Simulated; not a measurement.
LuSb:

```
CELL_PARAMETERS angstrom
0.00000 3.03933 3.03933
3.03933 0.00000 3.03933
3.03933 3.03933 0.00000
ATOMIC_POSITIONS crystal
Lu 0.00000 0.00000 0.00000
Sb 0.50000 0.50000 0.50000
```

The cell is a database's computed one.

| Property | Result |
| --- | --- |
| Program | unnamed code |
| Task | relaxation of cell and atoms |
| Functional | PBEsol |
| Dispersion | D4 |
| Potentials or basis | all-electron LAPW, scalar-relativistic |
| Basis error allowed | 0.001 eV/atom |
| k mesh | 8 × 8 × 8 |
| Occupations | fermi-dirac, width 0.05 eV |
| Spin | no spin polarisation |

At the start: volume 28.08 Å³/atom.

**Question.** Where does the relaxation end?

**Answer.** Over 5 steps the energy falls by 19.0 meV/atom and the volume is 26.49 Å³/atom (-5.6 %); space group Fm-3m (No. 225, to 0.05 Å).

The path:
| step | energy change (eV) | largest force (eV/Å) | volume (Å³) |
| --- | --- | --- | --- |
| 1 | 0.0000 | 0.0000 | 56.15 |
| 2 | -0.0131 | 0.0000 | 50.59 |
| 3 | -0.0378 | 0.0000 | 53.16 |
| 4 | -0.0379 | 0.0000 | 52.98 |
| 5 | -0.0379 | 0.0000 | 52.98 |

Final structure:
```
Lu Sb
1.0
     0.00000    2.98099    2.98099
     2.98099    0.00000    2.98099
     2.98099    2.98099    0.00000
Lu Sb
1 1
Direct
  0.00000 0.00000 0.00000
  0.50000 0.50000 0.50000
```

Time and hardware: the PBEsol+D4 cell relaxation behind this (2 atoms in its input) took 42 s of wall time on one thread of Arm Neoverse V1, with a peak memory of 0.34 GiB. The command was `dft run input.yaml --threads 1 --pin off --max-ram 3072MiB --backend cpu --events-out ev --progress --plain --runs-dir out`. The host was shared with other jobs. The program was a development build.
